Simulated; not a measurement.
# Si8O15F: frames of a relaxation, F_O, charge +1, atoms relaxed at the host's cell

Level of theory: PBEsol, no spin polarisation, scalar-relativistic; plane waves to 420 eV (PAW set soft_2), k-mesh 2×2×2 shifted by half a step.

Positions in Å and forces in eV/Å; free energies count from the last frame, uniform background for the charge.

```
24
Lattice="-4.982 -4.982 0.000 -4.982 4.982 0.000 0.000 0.000 -7.335" Properties=species:S:1:pos:R:3:forces:R:3 pbc="T T T" step=1 dE=0.937eV
Si   -2.418   -2.603   -3.837   -1.650   -1.038   -0.339
Si   -4.972   -0.038   -0.058   -0.423    0.031    0.316
Si   -7.524   -2.508   -3.659    0.314    0.592   -0.438
Si   -9.970    0.081    0.108    1.011   -0.113    0.630
Si   -2.418    0.112   -1.665   -1.650    1.038    0.339
Si   -4.989    2.410   -5.610    1.011    0.113   -0.630
Si   -7.524    0.017   -1.843    0.314   -0.592    0.438
Si   -4.972   -2.453   -5.443   -0.423   -0.031   -0.316
F    -1.822   -1.245   -2.751   -0.220    0.000    0.000
O    -4.410    1.255   -6.587   -0.141   -0.005    0.055
O    -7.096   -1.245   -2.751   -0.138    0.000    0.000
O    -4.410   -3.746   -6.250   -0.141    0.005   -0.055
O    -1.325    0.728   -0.615   -0.686   -1.255   -1.612
O    -3.829    2.845   -4.567   -0.286   -0.083    0.145
O    -6.252    0.433   -0.933    0.084    0.074   -0.103
O    -3.729   -1.931   -4.526    1.371    0.161    0.742
O    -3.729   -0.560   -0.975    1.371   -0.161   -0.742
O    -6.307    1.763   -4.887   -0.686    1.255    1.612
O    -8.811   -0.354   -0.934   -0.286    0.083   -0.145
O    -6.252   -2.923   -4.568    0.084   -0.074    0.103
O    -2.959    1.240   -2.692    0.617   -1.272    0.462
O    -5.448    3.736   -6.418   -0.241    0.000    0.000
O    -7.941    1.251   -2.809    0.617    1.272   -0.462
O    -5.435   -1.245   -6.418    0.172    0.000    0.000
```

```
24
Lattice="-4.982 -4.982 0.000 -4.982 4.982 0.000 0.000 0.000 -7.335" Properties=species:S:1:pos:R:3:forces:R:3 pbc="T T T" step=3 dE=0.149eV
Si   -2.505   -2.591   -3.780   -0.171   -0.064   -0.077
Si   -4.975   -0.026   -0.026   -0.016   -0.130   -0.171
Si   -7.482   -2.489   -3.678   -0.216    0.038    0.009
Si   -9.946    0.038    0.066    0.049    0.042    0.095
Si   -2.505    0.100   -1.721   -0.171    0.064    0.077
Si   -4.964    2.453   -5.567    0.049   -0.042   -0.095
Si   -7.482   -0.002   -1.824   -0.216   -0.038   -0.009
Si   -4.975   -2.465   -5.476   -0.016    0.130    0.171
F    -1.942   -1.245   -2.751   -0.071    0.000    0.000
O    -4.439    1.250   -6.523   -0.081    0.075    0.183
O    -7.051   -1.245   -2.751    0.046    0.000    0.000
O    -4.439   -3.741   -6.314   -0.081   -0.075   -0.183
O    -1.283    0.545   -0.804    0.197   -0.308   -0.151
O    -3.794    2.898   -4.556    0.099    0.047    0.040
O    -6.236    0.451   -0.915    0.160    0.098    0.013
O    -3.748   -1.914   -4.516   -0.063   -0.090   -0.145
O    -3.748   -0.577   -0.986   -0.063    0.090    0.145
O    -6.265    1.946   -4.697    0.197    0.308    0.151
O    -8.776   -0.407   -0.945    0.099   -0.047   -0.040
O    -6.236   -2.942   -4.586    0.160   -0.098   -0.013
O    -2.941    1.211   -2.759    0.059    0.018   -0.223
O    -5.451    3.736   -6.418   -0.039    0.000    0.000
O    -7.922    1.280   -2.742    0.059   -0.018    0.223
O    -5.439   -1.245   -6.418    0.032    0.000    0.000
```

```
24
Lattice="-4.982 -4.982 0.000 -4.982 4.982 0.000 0.000 0.000 -7.335" Properties=species:S:1:pos:R:3:forces:R:3 pbc="T T T" step=7 dE=0.000eV
Si   -2.551   -2.622   -3.753    0.009    0.003    0.006
Si   -5.008    0.015    0.035   -0.026    0.006    0.021
Si   -7.445   -2.463   -3.692    0.004    0.007   -0.013
Si   -9.927   -0.030   -0.005   -0.010    0.010   -0.004
Si   -2.551    0.131   -1.748    0.009   -0.003   -0.006
Si   -4.945    2.520   -5.497   -0.010   -0.010    0.004
Si   -7.445   -0.028   -1.810    0.004   -0.007    0.013
Si   -5.008   -2.506   -5.537   -0.026   -0.006   -0.021
F    -2.138   -1.245   -2.751   -0.005    0.000    0.000
O    -4.500    1.240   -6.376   -0.008    0.002    0.002
O    -6.945   -1.245   -2.751   -0.008    0.000    0.000
O    -4.500   -3.731   -6.461   -0.008   -0.002   -0.002
O    -1.186    0.410   -0.998    0.029    0.017    0.000
O    -3.704    3.024   -4.594    0.012   -0.004    0.006
O    -6.219    0.515   -0.909    0.001   -0.002   -0.014
O    -3.745   -2.021   -4.611    0.013    0.009    0.001
O    -3.745   -0.469   -0.891    0.013   -0.009   -0.001
O    -6.168    2.081   -4.504    0.029   -0.017    0.000
O    -8.686   -0.534   -0.907    0.012    0.004   -0.006
O    -6.219   -3.006   -4.592    0.001    0.002    0.014
O    -2.977    1.250   -2.789   -0.016    0.009   -0.010
O    -5.477    3.736   -6.418    0.002    0.000    0.000
O    -7.959    1.241   -2.713   -0.016   -0.009    0.010
O    -5.492   -1.245   -6.418   -0.006    0.000    0.000
```

Cost: 5 timed runs behind this needed 1.2 to 33 s of wall time each (median 8.3 s), on 8 threads of Arm Neoverse V1. Among them: PBEsol single point (24 atoms), 1.2 s; PBEsol cell relaxation (6 atoms), 8.3 s; PBEsol relaxation (24 atoms), 16 s; PBEsol phonon run, 33 s. Launch command: `dft run input.yaml --threads 8 --pin off --max-ram 16384MiB --backend cpu --events-out ev --progress --plain --runs-dir out`. Each time covers all that its run computed. The machines were shared, so the times are rough. The program was a development build.
